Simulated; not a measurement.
LaPb3 (AuCu3-type structure): a workflow

**What was measured.** A cell as deposited of cubic LaPb3 (space group Pm-3m), temperature not stated, from the Crystallography Open Database (1968), has a = 4.906 Å and 29.52 Å³/atom.

Method: PBE, scalar-relativistic; no spin polarisation; PAW, 420 eV, 8×8×8 k-mesh, Gaussian smearing of 0.05 eV. The datasets are the program's generated set soft_2.

The start was a prototype's sites filled with these elements; the Crystallography Open Database holds the compound in this structure.

The first cell, 1 % over the database's volume:

```
La Pb
1.0
     4.92230    0.00000    0.00000
     0.00000    4.92230    0.00000
     0.00000    0.00000    4.92230
La Pb
1 3
Direct
  0.00000 0.00000 0.00000
  0.00000 0.50000 0.50000
  0.50000 0.50000 0.00000
  0.50000 0.00000 0.50000
```

The first steps of the search for zero pressure:

| run | level | k-mesh | kind | V (Å³/atom) | P (GPa) | gap on the mesh (eV) |
| --- | --- | --- | --- | --- | --- | --- |
| 1 | PBE | 8×8×8 | fixed cell | 29.82 | 1.7 | metal |
| 2 | PBE | 8×8×8 | fixed cell | 30.16 | 1.1 | metal |

At which volume does PBE reach zero pressure?

30.85 Å³/atom, about 3.5 % over the start.

The steps that followed:

| run | level | k-mesh | kind | V (Å³/atom) | P (GPa) | E − E(final) (meV/atom) | gap on the mesh (eV) |
| --- | --- | --- | --- | --- | --- | --- | --- |
| 3 | PBE | 8×8×8 | fixed cell | 30.85 | 0.0 | 0.0 | metal |

The cell is relaxed to zero pressure at this level.

The final structure (symmetry read at 0.01 Å). It takes space group Pm-3m (No. 221, cubic). Conventional cell: a = 4.978 Å, b = 4.978 Å, c = 4.978 Å, α = 90.00°, β = 90.00°, γ = 90.00°. La (site symmetry m-3m) is surrounded by 12 Pb at 3.52 Å. Around Pb (site symmetry 4/mmm) lie 4 La at 3.52 Å and 8 Pb at 3.52 Å. (Shells end 15 % past the nearest neighbour.)

```json
{"atom": "La", "site": "1a", "symmetry": "m-3m", "x": "0.0000", "y": "0.0000", "z": "0.0000"}
{"atom": "Pb", "site": "3c", "symmetry": "4/mm.m", "x": "0.0000", "y": "0.5000", "z": "0.5000"}
```

- At the final geometry the gap, band path included, is zero (metallic).
- The equation of state gives B0 = 47 GPa and B0′ = 4.6.
- Against the elements' standard states, run alike and uncorrected, the formation energy is -0.44 eV/atom.

**What lies behind the numbers.**

The calculation's cell holds 53 valence electrons, an odd number. Without magnetic order each band takes two, so one stays part-filled and the crystal must be a metal. (Only strong correlation, outside this picture, could make a Mott insulator of it.)

**Against experiment.** PBE gives 4.978 Å and 30.85 Å³/atom, +4.5 % in volume (+1.5 % in length) from the database's cell. PBE usually overestimates volumes by a few per cent. The static lattice also lacks zero-point motion and thermal expansion, roughly 0.9 to 2.1 % in volume at 300 K (room temperature assumed) by Grüneisen's rule, γ·3k_BT/(B0·V0) with γ of 1 to 2.5, so its own overestimate is larger than the figure. Spin–orbit coupling, left out, also moves the volume of such heavy elements' compounds.

These numbers lack spin–orbit coupling.

Run times: 11 of the runs behind this (PBE single point; inputs of 4 atoms) took 1.8 to 12 s of wall time each (median 1.9 s), on 4 threads of Intel Xeon Platinum 8488C (Sapphire Rapids). Launch command: `dft run input.yaml --threads 4 --pin off --max-ram 7168MiB --backend cpu --events-out ev --progress --plain --runs-dir out`. The hosts were shared, and the program was a development build.
